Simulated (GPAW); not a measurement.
**MnAu in GPAW: the effect of starting spin order**

MnAu:

```
Au Mn
1.0
     6.41552    0.00000    0.00000
     0.00000    3.20776    0.00000
     0.00000    0.00000    3.20776
Au Mn
2 2
Direct
  0.00000 0.00000 0.00000
  0.50000 0.00000 0.00000
  0.25000 0.50000 0.50000
  0.75000 0.50000 0.50000
```

The cell comes from a database or a generator and needn't be the stable form of this composition.

Alike in all runs:

```yaml
Program: GPAW 26.7.0
Task: single point
Functional: PBEsol
Potentials_or_basis: PAW data sets generated in the run's folder for this functional
Cutoff: 600 eV
Basis: pw
k_mesh: 4 × 8 × 8
Occupations: fermi-dirac, width 0.05 eV
```

```tsv
starting spin order	spin	starting moments	energy over the lowest run (meV/atom)	pressure (GPa)	final net moment (μB)	final largest site moment (μB)
nm	no spin polarisation	-	?	?	?	?
fm	collinear spin, ferromagnetic start	[0.0, 0.0, 4.0, 4.0] μB	51.1	-5.2	8.05	3.75
afm	collinear spin, antiferromagnetic start	[0.0, 0.0, 4.0, -4.0] μB	0.0	-5.7	0.00	3.79
fm  larger moments	collinear spin, ferromagnetic start	[0.0, 0.0, 5.5, 5.5] μB	51.1	-5.2	8.05	3.75
afm larger moments	collinear spin, antiferromagnetic start	[0.0, 0.0, 5.5, -5.5] μB	0.0	-5.7	0.00	3.79
```

Q: What does the run with starting spin order nm give?

A: Energy over the lowest run 800.5 meV/atom; pressure -23.4 GPa; final net moment 0.00 μB; final largest site moment 0.00 μB.

Caveats: with these Cu and Au data sets, volumes or pressures lay over 1.5 % or 2 GPa off other programs in two to four cells of ten.

Cost: 5 timed runs behind this (PBEsol single point; inputs of 4 atoms) took 59 s to 2 min of wall time each (median 1.8 min), on one thread of Intel Xeon 6975P-C (Granite Rapids). The hosts were shared with other jobs, which can slow a run.
